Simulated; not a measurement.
## Optical constants of HfS

Computed with an electronic-structure code, DFT LDA, scalar-relativistic, plane waves, PAW. Cutoff 420 eV, 12×12×12 k-points (Γ-centred), Fermi-Dirac smearing of 0.15 eV. No spin polarisation.

The cell, relaxed at this level:
```
CELL_PARAMETERS angstrom
3.33576 0.00000 0.00000
-1.66788 2.88885 0.00000
0.00000 0.00000 3.37730
ATOMIC_POSITIONS crystal
Hf 0.00000 0.00000 0.00000
S 0.66667 0.33333 0.50000
```

In a metal these results depend on the k mesh and the smearing. Spin–orbit coupling is left out, which matters for heavy elements. A semilocal functional can close a gap that the real compound has.

Independent-particle response (no local fields, no excitons) on a 24×24×20 mesh, broadened by 0.1 eV; the Drude term is undamped and its weight carries the smearing above, which sets much of it in a semimetal. The run couldn't bound its error over part or most of this range, so small peaks and near ties are unsure. Light polarised along z. ε₁ lacks the small share of bands above those solved.

**Question.** Tabulate ε₁ and ε₂ against photon energy.

**Answer.**
```tsv
E (eV)	ε₁	ε₂
0.1	-258.46	9.36
0.5	14.96	12.07
0.9	18.81	11.19
1.3	19.88	11.97
1.7	20.46	16.60
2.1	13.95	15.93
2.5	14.38	16.54
2.9	11.86	22.05
3.3	1.62	16.21
3.7	1.82	13.64
4.1	1.57	9.76
4.5	4.54	7.81
4.9	8.48	8.88
5.3	8.94	15.45
5.7	1.25	17.87
6.1	-3.61	10.93
6.5	-0.82	8.69
6.9	1.05	8.30
7.3	1.42	11.17
7.7	-0.61	10.03
8.1	-1.15	11.61
8.5	-4.17	10.20
8.9	-4.34	8.54
9.3	-6.50	7.94
9.7	-6.46	4.10
10.1	-4.57	3.15
10.5	-3.63	2.86
10.9	-3.63	2.55
11.3	-2.79	2.08
11.7	-2.56	2.13
```

**Question.** Where is the highest local maximum of ε₂ between 0.3 and 12 eV?

**Answer.** At 3.0 eV, where ε₂ = 24.2.

Cost: 1 run of about 11 core-minutes, on Arm Neoverse V1 (shared hosts).